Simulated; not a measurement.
Runs of the program on ZrSeS. The structure is trigonal, space group P3m1 (No. 156). The conventional cell has a = 3.750 Å, b = 3.750 Å, c = 6.235 Å, α = 90.00°, β = 90.00°, γ = 120.00°. Zr (site symmetry 3m) is surrounded by 3 S at 2.57 Å and 3 Se at 2.70 Å. Around Se (site symmetry 3m) lie 3 Zr at 2.70 Å. S (site symmetry 3m) is surrounded by 3 Zr at 2.57 Å. The cell comes from a database or a generator and needn't be the stable form of this composition.

```tsv
task	level	cell	points for each segment of the path	gap on the mesh (eV)	pressure (GPa)	relaxed volume (Å³/atom)	largest force (eV/Å)
relaxation of cell and atoms	HSE06	relaxed	-	1.42	0.0	26.90	-
band structure	HSE06	as given	4	(b)	-0.7	-	0.16
band structure	PBE0	as given	4	(a)	-0.7	-	0.16
relaxation of cell and atoms	PBE0	relaxed	-	2.09	0.0	26.98	-
```

Alike in all rows: potentials or basis built-in PAW; no spin polarisation; k mesh 6 × 6 × 4; cutoff (eV) 420; smearing fermi-dirac 0.05 eV.

Problem. Fill in the values left out.

Solution. (a) 2.05; (b) 1.40.

Caveats: this functional lacks dispersion, which binds the layers, so the pressure and a relaxed spacing across them are unreliable; the PAW data sets come from PBE, with cores solved anew for the run's functional, which leaves a small shift of forces and pressure; the plane-wave basis is chosen anew once the cell has moved, so the energies of steps on either side of that aren't comparable (some runs); the thresholds are loose for stress (some runs).

A k mesh can miss the band edges, and the runs leave out spin-orbit coupling on Se, Zr.

Wall time of the runs with 3 atoms in the input: PBE0 band structure, 74 s; HSE06 band structure, 81 s; HSE06 cell relaxation, 2.9 min; PBE0 cell relaxation, 3.3 min. They ran on one NVIDIA H100 GPU, with 2 threads of AMD EPYC 7R13 (Zen 3). This isn't a like-for-like benchmark. The hosts were shared, so the times are rough. The program was a development build.
